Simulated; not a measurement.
Crystal: SiOs.

```
CELL_PARAMETERS angstrom
2.93779 0.00000 0.00000
0.00000 2.93779 0.00000
0.00000 0.00000 2.93779
ATOMIC_POSITIONS crystal
Os 0.00000 0.00000 0.00000
Si 0.50000 0.50000 0.50000
```

The cell comes from a database or a generator and needn't be the stable form of this composition.

- Program: an electronic-structure code
- Task: relaxation of cell and atoms
- Functional: PBE
- Potentials or basis: all-electron LAPW, relativistic spinors
- Basis error allowed: 0.001 eV/atom
- k mesh: 7 × 7 × 7
- Occupations: fermi-dirac, width 0.05 eV
- Spin: spin-orbit coupling, no magnetisation

At the start: volume 12.68 Å³/atom.

**Question.** How do energy, volume and symmetry change on relaxing?

**Answer.** Over 5 steps the energy falls by 6.3 meV/atom and the volume is 12.97 Å³/atom (+2.3 %); space group Pm-3m (No. 221, to 0.05 Å).

Step by step:
```
step  energy change (eV)  largest force (eV/Å)  volume (Å³)
   1              0.0000                0.0000        25.35
   2             -0.0105                0.0000        26.19
   3             -0.0125                0.0000        25.95
   4             -0.0125                0.0000        25.94
   5             -0.0125                0.0000        25.94
```

Final structure:
```
Os Si
1.0
     2.96039    0.00000    0.00000
     0.00000    2.96039    0.00000
     0.00000    0.00000    2.96039
Os Si
1 1
Direct
  0.00000 0.00000 0.00000
  0.50000 0.50000 0.50000
```

Caveat: the k mesh is thin for a metal, which can move the energy by tens of meV per atom.

Cost: the PBE cell relaxation with spin-orbit coupling behind this (2 atoms in its input) took 2.7 min (wall time) on one thread of Arm Neoverse V2, with a peak memory of 0.49 GiB. Launch command: `dft run input.yaml --threads 1 --pin off --max-ram 3072MiB --backend cpu --events-out ev --progress --plain --runs-dir out`. The host was shared with other jobs. The program was a development build.
